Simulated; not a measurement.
Defect calculation, host GaP

Level of theory: DFT PBE, scalar-relativistic, plane waves, PAW. (420 eV cutoff, 2×2×2 k-mesh, shifted by half a step, Gaussian smearing of 0.01 eV, collinear spin in charge +1, -1 alone)

Host crystal, relaxed:

```
Ga P
1.0
     0.00000    2.75256    2.75256
     2.75256    0.00000    2.75256
     2.75256    2.75256    0.00000
Ga P
1 1
Direct
  0.00000 0.00000 0.00000
  0.25000 0.25000 0.25000
```

Supercell of 32 atoms, rows in host cell vectors: 1 -3 1; -3 1 1; 1 1 -3. Atoms relax at the host's cell from a start displaced at random by 0.05 Å near the defect, so other minima may exist. The cell is small, so energies carry finite-size errors of tenths of an eV. The host's Kohn–Sham gap is 1.58 eV. Atoms are taken from and returned to the elements' standard states. Charged cells are corrected for image charges with the computed static dielectric tensor (mean 12.9) and aligned with the host's potential at far atoms (alignment terms reach 0.35 eV; the program doubts the alignment in some charges, where it is up to 0.35 eV). No band-filling term is added, and the Fermi level counts from the host's valence band top.

Spin-orbit coupling is left out, which matters for the bands and energies of heavy elements.

The defect is a foreign atom on a P site at (0.250, 0.250, 0.250) of the host cell.

```tsv
charge	E_f at the valence band top (eV)	over the neutral state (eV)	moment (μB)	largest move (Å)	atoms near the site
+1	1.52	0.44	0.50	0.23	3 Ga at 2.60 Å, 1 Ga at 2.63 Å
0	1.09	0.00	0.00	0.19	4 Ga at 2.57 Å
-1	2.84	1.75	0.50	0.20	4 Ga at 2.58 Å
```

Among the charges computed the stable one is 0 at the valence band top and stays so across the gap. In charge +1, -1 the extra carrier would gain by moving to a band edge of the host, so it isn't bound in the gap. In charge +1, -1 the cell has partly filled bands: a level of the defect may be part filled, the carrier may sit in the host's bands, or levels may cross between the k points, so transitions that involve it are doubtful. Fractional moments come from partly filled bands of the small cell.

Which element is it? Judge by the nearest distance in charge 0 and covalent radii.
A. Y
B. Sb
C. B
D. Be
E. Ti

B. The nearest neighbour is Ga at 2.57 Å, and the summed covalent radii with Ga are 2.06 Å for B, 2.18 Å for Be, 2.61 Å for Sb, 2.82 Å for Ti, 3.12 Å for Y, so Sb fits best. Bonds can miss such sums by a tenth of an ångström or more.

Time and hardware: 7 of the runs behind this (inputs of 2 to 32 atoms) took 5.6 s to 2 min of wall time each (median 28 s), on 1 to 4 threads of AMD EPYC 9R45 (Zen 5) or Arm Neoverse V1 (where recorded). For example: PBE single point, 14 s on 4 threads; PBE relaxation (3 runs), 30 s to 2 min each on 4 threads. Launch command of the longest: `dft run input.yaml --threads 4 --pin off --max-ram 10240MiB --backend cpu --events-out ev --progress --plain --runs-dir out`. The times give a sense of scale, and aren't a controlled comparison. Some machines were shared with other jobs. The program was a development build.
